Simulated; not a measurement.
**AgI: how the free axis answers a strain**

AgI, F-43m, a = 6.628 Å. The compound has several low-lying forms, and this is one of them. The program: PBE, PAW, 420 eV, Γ-centred 6×6×4 mesh on 4 atoms, Gaussian smearing 0.02 eV; no spin polarisation. Series: uniaxial strain along c, with a, b and atoms relaxed; x is the strain in per cent. The axes a, b, c are those of the computed cell (4.685, 4.685, 6.634 Å), along [1 1 0], [-1 1 0], [0 0 1] of the cell named above. y is the change of a in per cent of 4.685 Å.

```tsv
x (%)	y (%)
-6.0	2.65
-4.0	1.77
-2.0	0.88
0.0	0.00
2.0	?
4.0	-1.74
6.0	-2.60
```

Question: Fit y = c1 x + c2 x² to the other rows, say what c1 measures, and predict the missing y.

Answer: Least squares on the rows shown. y = −0.4379 x + 0.0007361 x². So −c1 = 0.438 is Poisson's ratio for this pair of axes. At x = 2.0 the fit asked for gives -0.87 %. The run gave -0.87 %, the same to the digits shown.

Time and hardware: 13 of the runs behind this (inputs of 4 atoms) needed 8.8 to 50 s of wall time each (median 37 s), on one thread (processor not recorded). The program was a development build.
